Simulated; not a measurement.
Runs of the program on MnRh. The structure is cubic, space group Pm-3m (No. 221). Conventional cell: a = 3.044 Å, b = 3.044 Å, c = 3.044 Å, α = 90.00°, β = 90.00°, γ = 90.00°. Rh (site symmetry m-3m) is surrounded by 8 Mn at 2.64 Å. Around Mn (site symmetry m-3m) lie 8 Rh at 2.64 Å.

```csv
task,level,cell,k mesh,smearing,points for each segment of the path,gap on the mesh (eV),pressure (GPa),moment (μB),relaxed volume (Å³/atom)
relaxation of cell and atoms,revPBE+D3(BJ),relaxed,9 × 9 × 9,fermi-dirac 0.05 eV,-,none,0.0,4.05,13.44
single point,PBE,as given,9 × 9 × 9,gaussian 0.028 eV,-,none,(b),4.10,-
phonons,PBE,as given,7 × 7 × 7,fermi-dirac 0.05 eV,-,none,-,4.07,-
band structure,RPBE,as given,9 × 9 × 9,fermi-dirac 0.05 eV,14,none,(a),4.09,-
relaxation of cell and atoms,revPBE,relaxed,9 × 9 × 9,fermi-dirac 0.05 eV,-,none,0.0,4.09,14.22
```

Alike in all rows: potentials or basis built-in PAW; spin collinear, ferromagnetic start; cutoff (eV) 420.

Estimate the missing entries.

(a) 2.8; (b) -2.0.

Caveats: the PAW data sets come from PBE, with cores solved anew for the run's functional, which leaves a small shift of forces and pressure (some runs); the plane-wave basis is chosen anew once the cell has moved, so the energies of steps on either side of that aren't comparable (some runs); pairwise dispersion overbinds metals, which lowers pressure and volume (some runs).

A k mesh can miss the band edges, and the runs leave out spin-orbit coupling on Rh.

A gap of «none» marks a metal or a gap under the smearing width.

Wall time of the runs: PBE single point (2 atoms), 11 s; RPBE band structure (2 atoms), 16 s; revPBE cell relaxation (2 atoms), 35 s; PBE phonon run, 39 s; revPBE+D3(BJ) cell relaxation (2 atoms), 59 s. They ran on 2 threads of Intel Xeon at 2.5 GHz (Skylake/Cascade Lake). Each time covers all that its run computed. The hosts were shared, so the times are rough. The program was a development build.
